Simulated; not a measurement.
The following input was run with an electronic-structure code.

```yaml
crystal:
  lattice:
    - [3.5031852415, 0.0, 0.0]
    - [-1.7515926208, 3.0338474133, 0.0]
    - [0.0, 0.0, 5.9768854067]
  atoms:
    - { symbol: Li, position: [0.0, 0.0, 0.5] }
    - { symbol: Cr, position: [0.0, 0.0, 0.0], spin: 3.0 }
    - { symbol: S, position: [0.3333333333, 0.6666666667, 0.2218307768] }
    - { symbol: S, position: [0.6666666667, 0.3333333333, 0.7781692232] }
basis:
  ecutwfc: 500
kpoints:
  mp_grid: { grid: [9, 9, 6] }
  band_path: { path: [VBM, CBM], npoints: 2 }
hamiltonian:
  xc: r2scan
scf:
  occupations: { method: gaussian, width: 0.02 }
output:
  forces: false
  stress: false
  eigenvalues: true
  populations: true
magnetization:
  spin_polarized: true
checkpoint:
  read: start.run
  write: ck
  compress: false
  write_wavefunctions: false
  write_every: 100000
```

Command:
```bash
dft run input.yaml --threads 1 --pin off --max-ram 2560MiB --backend cpu --events-out ev --progress --plain --runs-dir out
```

Computed with DFT r2SCAN, scalar-relativistic, plane waves, PAW.

Part of what the program printed, abridged:

```
Pseudopotentials: kind: paw
Pseudopotential: Li, paw, valence charge 3, recommended cutoff 500 eV (meta_gga)
Pseudopotential: Cr, paw, valence charge 14, recommended cutoff 500 eV (meta_gga)
Pseudopotential: S, paw, valence charge 6, recommended cutoff 500 eV (meta_gga)
Functional definition: r2SCAN
Crystal: 4 atoms, lattice volume = 63.523 Å³
Basis set: ecut = 500 eV, 1629 PW (Γ), exchange–correlation on 108×108×180 points (64 copies of the dense FFT grid, shifted against one another)
Bands: 20, of which v1, the nominal top of the filled ones, is band 15 counted from 1 (14 counted from 0)
Symmetry: 12 space group operations
Space group: P-3m1 (ITA 164), of the structure as read, at distance tolerance 4.0e-5 Å
Magnetic group: BNS 164.85 (UNI 1315), of the structure as read, at distance tolerance 4.0e-5 Å
k-points: 62 of 486
Initial density: read from a saved state, or passed on in memory by an earlier SCF of this step, an earlier step, the calling program or the single point that the run made first
Stability of the state it starts from, as read at its close in the collinear treatment: not read, because the mixer in use, unlike msr1, does not test its closes by its own steps (another_mixer); its run was given moments
Starting moments: Σ|m| = 3 μB on 1 of 4 sites; this step starts from the density that it was given
Initial wavefunctions: pseudopotential atomic-orbital guess
Functional: x = r2scan, c = r2scan; τ floored in thin density (d = 2e-4 eV/Å³)
SCF iter   1: F=—  HF=-5404.663296 eV  |F-HF|=—  |Δ(HF+E_count)|=         —  Δρ=1.40e-6 (↑1.40e-6 ↓1.33e-6) dr2=7.20e-9  dr2_τ=3.70e-11  dr2_m=7.02e-11  M=3.000 μB ∫|m|=3.330 μB  β_m=1.20  ethr=1.74e-7  ⟨swp⟩=3.1  Hψ=18140  notcnv=0
spin=Collinear: Resta preconditioning applied to the charge; magnetization (m = ρ↑ − ρ↓) channel mixes plain (no charge-response kernel on spin).
SCF iter   2: F=-5404.663296 eV  HF=-5404.663296 eV  |F-HF|=4.75e-10  |Δ(HF+E_count)|=   3.65e-8  Δρ=9.89e-7 (↑9.89e-7 ↓7.10e-7) dr2=7.25e-10  dr2_τ=4.26e-11  dr2_m=1.32e-10  M=3.000 μB ∫|m|=3.330 μB  ethr=2.48e-11  ⟨swp⟩=5.0  Hψ=7916  notcnv=0
SCF 1 converged in 2 iterations: F = -5404.663296 eV  dr2 = 7.25e-10
this state was not tested for a lower state beside it, because the mixer in use, unlike msr1, does not test its closes by its own steps (another_mixer; see scf.mixing.algorithm and scf.lower_state_search)
SCF converged after 2 iterations
Magnetization: 3.0000 μB (16.0000 up, 13.0000 down)
Absolute magnetization: 3.3303 μB (∫|ρ↑−ρ↓|, with the PAW one-centre terms)
Spin contamination: 0.0580 ħ² per cell (⟨S²⟩ above its minimum at these occupations)
Per-site moments (μB) at R_I (Å): [(-0.00040451, 1.08000659), (2.77457170, 0.99759064), (-0.04662691, 0.99759064), (-0.04662691, 0.99759064)]
Free energy (F): -5404.663296 eV
Harris-Foulkes:  -5404.663296 eV  (|F-HF|=4.75e-10)
Internal energy: -5404.663296 eV  (E = F + TS)
E sigma→0 (E₀):  -5404.663296 eV
Fermi energy:    8.121660 eV
--- Per-component energies (eV) ---
  E_band       = -381.232758
  E_kinetic    = 578.637751
  E_local      = -2630.322262  (includes V_loc(G=0)·N_el)
  E_nonlocal   = 105.234083
  E_hartree    = 1111.578918
  E_xc         = -332.214744
  E_vxc        = -404.319957  (∫ρ·V_xc dr)
  E_paw        = -2445.925633  (= ΣΔE_a)
  E_vpaw       = -275.750294  (= ΣTr[D̂ρ^β])
  E_aug_tail   = 0.000128  (compensation charges beyond the density's cutoff)
  E_vtau       = 22.130757  (kinetic-family band-sum trace: ∫τ·v_τ [+ j·A + Jᵃ·Aᵃ] dr)
  E_ewald      = -1791.159677
  E_core_change = -0.491861  (= ΣΔE_core)
  E_smearing   =  0.000000  (= −TS)
--- Band table (eV; the first three rows and the last of 124) ---
  k-point 0 ↑: bands = ["-68.1596", "-39.4873", "-38.3542", "-38.3289", "-38.3289", "-6.8166", "-5.2177", "1.8058", "4.0980", "4.0980", "5.8384", "5.8384", "6.1791", "6.8598", "7.1556", "7.1556", "10.0697", "10.0697", "13.1054", "13.6026"]
  k-point 1 ↑: bands = ["-68.1596", "-39.4874", "-38.3542", "-38.3289", "-38.3289", "-6.7789", "-5.2900", "1.9952", "4.1020", "4.1020", "5.8350", "5.8350", "5.9402", "6.8006", "7.1400", "7.1400", "10.1041", "10.1041", "13.1197", "14.0028"]
  k-point 2 ↑: bands = ["-68.1596", "-39.4875", "-38.3541", "-38.3289", "-38.3289", "-6.6925", "-5.4431", "2.4495", "4.1100", "4.1100", "5.3550", "5.8281", "5.8281", "6.7363", "7.1091", "7.1091", "10.1737", "10.1737", "13.3740", "14.4833"]
  k-point 61 ↓: bands = ["-64.3822", "-39.4854", "-34.5609", "-34.5185", "-34.5185", "-4.9893", "-4.9893", "2.9659", "2.9659", "3.0218", "4.2373", "5.3075", "5.3075", "10.1588", "10.6170", "10.6170", "11.1169", "11.1169", "14.1868", "14.1868"]
--- Löwdin populations: 4 sites ---
  site symbol q [e]    m [muB]
     0     Li      2.3479     0.0061
     1     Cr     13.1940     3.0848
     2      S      6.6301    -0.0662
     3      S      6.6301    -0.0662
  spilling = 0.006821 (of n_electrons = 29.000000)
```

The run converged.

It took 49 s on 1 thread of Arm Neoverse V1, on a shared host, peak memory 0.53 GiB.

The run starts from the saved density of an earlier one, so iterations and time are fewer than from atoms.

The state reached may not be the lowest one. The cell holds one magnetic atom, so it can only be ferromagnetic; an antiferromagnetic order may lie lower.